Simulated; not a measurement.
Strain response of Hf2S

Theory: DFT PBE, scalar-relativistic, plane waves, PAW. Run with 420 eV cutoff, 12×12×4 k-mesh, Gaussian smearing of 0.10 eV, no spin polarisation.

Reference structure (relaxed):

```yaml
crystal:
  lattice:
    - [3.38818, 0.00000, 0.00000]
    - [-1.69409, 2.93425, 0.00000]
    - [0.00000, 0.00000, 11.80504]
  atoms:
    - { symbol: Hf, position: [0.66667, 0.33333, 0.89940] }
    - { symbol: Hf, position: [0.33333, 0.66667, 0.39940] }
    - { symbol: Hf, position: [0.66667, 0.33333, 0.60060] }
    - { symbol: Hf, position: [0.33333, 0.66667, 0.10060] }
    - { symbol: S, position: [0.00000, 0.00000, 0.75000] }
    - { symbol: S, position: [0.00000, 0.00000, 0.25000] }
```

Deformation: biaxial strain in the a-b plane, with the length and tilt of c and the atoms relaxed, all within the symmetry that the strain leaves. Energies are extrapolated to zero smearing.

Spin–orbit coupling is left out, which can shift energies with elements as heavy as these.

```csv
strain (%),ΔE (meV/atom),a (Å),b (Å),c (Å)
-4.5,58.5,3.236,3.236,12.181
-3.0,25.0,3.287,3.287,12.059
-1.5,6.1,3.337,3.337,11.933
+0.0,0.0,3.388,3.388,11.805
+1.5,5.7,3.439,3.439,11.686
+3.0,22.8,3.490,3.490,11.579
+4.5,50.6,3.541,3.541,11.479
```

(1) What stiffness (1/V) d²E/dε² at zero strain does a cubic fit over all points give?

(2) How does the free axis c answer a small strain?

Results:

(1) A cubic fit gives (1/V) d²E/dε² = 442 GPa at zero strain (twice the biaxial modulus).

(2) Between the innermost points its strain is -0.70 times the applied one.

Wall time of the runs with 6 atoms in the input, where recorded: PBE single point, 28 s; PBE cell relaxation (6 runs), 2.9 to 4.2 min each. They ran on one thread of AMD EPYC 7R43 (Zen 3). Launch command: `dft run input.yaml --threads 1 --pin off --max-ram 2560MiB --backend cpu --events-out ev --progress --plain --runs-dir out`. Each time covers all that its run computed. The hosts were shared, and the program was a development build.
